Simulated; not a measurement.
## LuCuS2 under changes of volume

One of the cells (19.264 Å³/atom); the others are scaled copies at fixed shape and fractional positions:

```xyz
4
Lattice="3.8300 0.0000 0.0000 -1.9150 3.3168 0.0000 0.0000 0.0000 6.0658" Properties=species:S:1:pos:R:3 pbc="T T T"
Lu    0.0000    2.2112    0.0174
Cu    1.9150    1.1056    2.4122
S     0.0000    0.0000    1.6319
S     1.9150    1.1056    4.6915
```

The cell comes from a database or a generator and needn't be the stable form of this composition.

```yaml
Program: an electronic-structure code
Functional: PBE
Potentials_or_basis: built-in PAW
Cutoff: "420 eV (not typed: the program's choice for these potentials)"
k_mesh: 8 × 8 × 5
Occupations: fermi-dirac, width 0.05 eV
Spin: no spin polarisation
```

```tsv
volume (Å³/atom)	energy over the lowest point (meV/atom)	pressure (GPa)	gap on the mesh (eV)	largest force (eV/Å)
18.108	40.63	8.6	1.27	0.457
18.493	22.77	6.2	1.31	0.343
18.879	?	?	?	?
19.264	2.97	2.1	1.38	0.134
19.649	0.00	0.4	1.41	0.059
20.035	1.05	-1.2	1.43	0.055
20.420	5.71	-2.6	1.46	0.142
```

Problem. What does the run at 18.879 Å³/atom give?

Solution. Energy over the lowest point 10.39 meV/atom; pressure 4.1 GPa; gap on the mesh 1.35 eV; largest force 0.236 eV/Å.

Worked out: A Birch-Murnaghan fit of order 3 (a polynomial in V^(-2/3)) to the other rows has its minimum at 19.74 Å³/atom with B0 = V·E''(V) = 83 GPa and B' = 4.3 at fixed shape and positions, which overstates the stiffness. It gives 10.38 meV/atom at 18.879 Å³/atom, against the run's 10.39, and -dE/dV = 4.1 GPa, against 4.1. A straight line through the other rows of the gap, of slope 1.57 eV per unit of ln V, gives 1.34 eV, against the run's 1.35.

Energies are extrapolated to zero smearing.

Caveats: odd divisions of the mesh miss points on the zone boundary, where band edges often lie, so the gap on the mesh can be too wide; spin-orbit coupling is left out, which moves the levels of the heavy elements.

A mesh can miss the band edges.

Run times: 7 timed runs behind this (PBE single point; inputs of 4 atoms) took 8.1 to 10 s of wall time each (median 9.5 s), on 2 threads of Intel Xeon at 2.7 GHz. Launch command: `dft run input.yaml --threads 2 --pin off --max-ram 5120MiB --backend cpu --events-out ev --progress --plain --runs-dir out`. The hosts were shared with other jobs. The program was a development build.
